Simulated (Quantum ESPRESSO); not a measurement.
# MgPd under changes of volume

One of the cells (15.777 Å³/atom); the others are scaled copies at fixed shape and fractional positions:

```
CELL_PARAMETERS angstrom
3.16000 0.00000 0.00000
0.00000 3.16000 0.00000
0.00000 0.00000 3.16000
ATOMIC_POSITIONS crystal
Pd 0.50000 0.50000 0.50000
Mg 0.00000 0.00000 0.00000
```

- Program: Quantum ESPRESSO 7.5
- Functional: PBE
- Potentials or basis: SSSP 1.3 efficiency PBE
- Cutoff: 816 eV
- Density cutoff: 5987 eV
- k mesh: 8 × 8 × 8
- Occupations: fermi-dirac, width 0.05 eV
- Spin: no spin polarisation

```tsv
volume (Å³/atom)	energy over the lowest point (meV/atom)	pressure (GPa)
14.831	39.37	10.0
15.146	22.22	7.2
15.462	?	?
15.777	3.06	2.5
16.093	0.00	0.5
16.408	0.71	-1.3
16.724	4.77	-2.9
```

What does the run at 15.462 Å³/atom give?

Energy over the lowest point 10.30 meV/atom; pressure 4.7 GPa.

Worked out: A Birch-Murnaghan fit of order 3 (a polynomial in V^(-2/3)) to the other rows has its minimum at 16.19 Å³/atom with B0 = V·E''(V) = 94 GPa and B' = 4.7. It gives 10.28 meV/atom at 15.462 Å³/atom, against the run's 10.30, and -dE/dV = 4.8 GPa, against 4.7.

Energies are extrapolated to zero smearing.

Run times: 7 timed runs behind this (PBE single point; inputs of 2 atoms) took 10 to 12 s of wall time each (median 11 s), on one thread of Arm Neoverse V2. Launch command: `OMP_NUM_THREADS=1 pw.x -in pw.in > pw.out`. The hosts were shared, so the times are rough.
